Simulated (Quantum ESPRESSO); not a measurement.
The system is BiClO.

```
CELL_PARAMETERS angstrom
3.88551 0.00000 0.00000
0.00000 3.88551 0.00000
0.00000 0.00000 7.34890
ATOMIC_POSITIONS crystal
Bi 0.00000 0.50000 0.67096
Bi 0.50000 0.00000 0.32904
Cl 0.50000 0.00000 0.85280
Cl 0.00000 0.50000 0.14720
O 0.50000 0.50000 0.50000
O 0.00000 0.00000 0.50000
```

Program: Quantum ESPRESSO 7.5. Alike in all runs: task dielectric tensor; no spin polarisation; cell as given; k mesh 4 × 4 × 2, shifted; cutoff (eV) 1143; smearing fermi-dirac 0.05 eV.

Problem. Order these runs on this cell by their pressure, lowest first.
A. level BLYP; potentials or basis PseudoDojo 0.4.1 SR PBE standard
B. level PBEsol; potentials or basis PseudoDojo 0.4.1 SR PBEsol standard
C. level LDA; potentials or basis PseudoDojo 0.4.1 SR LDA standard; form of the LDA correlation PW92

Solution. C (-2.8 GPa), B (0.2 GPa), A (9.2 GPa).

Caveats: the potentials were made for another functional, which shifts forces and pressure (some runs); the cell is more than 3 GPa from zero pressure, which shifts response properties (some runs).

Timing: 3 timed runs behind this (inputs of 6 atoms) took 13 to 15 min of wall time each, on one thread of Intel Xeon at 2.5 GHz (Skylake/Cascade Lake). The hosts were shared with other jobs, which can slow a run.
